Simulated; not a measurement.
# CaHBr: the effect of functional

Crystal: CaHBr.

```xyz
6
Lattice="3.8580 0.0000 0.0000 0.0000 3.8580 0.0000 0.0000 0.0000 7.9110" Properties=species:S:1:pos:R:3 pbc="T T T"
Br    1.9290    0.0000    2.6106
Br    0.0000    1.9290    5.3004
Ca    1.9290    0.0000    6.8035
Ca    0.0000    1.9290    1.1075
H     1.9290    1.9290    0.0000
H     0.0000    0.0000    0.0000
```

Alike in all runs:

| Quantity | Value |
| --- | --- |
| Program | unnamed code |
| Task | band structure |
| Potentials or basis | built-in PAW |
| Cutoff | 420 eV (not typed: the program's choice for these potentials) |
| k mesh | 7 × 7 × 4 |
| Occupations | fermi-dirac, width 0.05 eV |
| Spin | no spin polarisation |

| functional | gap on the mesh (eV) | pressure (GPa) | largest force (eV/Å) |
| --- | --- | --- | --- |
| LDA | 3.55 | -2.6 | 1.12 |
| PBE | ? | ? | ? |
| PBEsol | 3.68 | -0.7 | 1.14 |

**Question.** What does the run with functional PBE give?

**Answer.** gap on the mesh 3.80 eV; pressure 1.4 GPa; largest force 1.14 eV/Å.

Caveats: the k mesh misses the band edges, so the gap on the mesh is wider than the one along the path; forces of over 1 eV/Å show positions far from the minimum, so gaps and moduli don't describe the material at rest; the PAW data sets come from PBE, with cores solved anew for the run's functional, which leaves a small shift of forces and pressure (some runs).

Wall time of the runs with 6 atoms in the input: PBE band structure, 22 s; PBEsol band structure, 23 s; LDA band structure, 28 s. They ran on 2 threads of Intel Xeon at 2.5 GHz (Skylake/Cascade Lake). Launch command: `dft run input.yaml --threads 2 --pin off --max-ram 5632MiB --backend cpu --events-out ev --progress --plain --runs-dir out`. Each time covers all that its run computed. The hosts were shared, and the program was a development build.
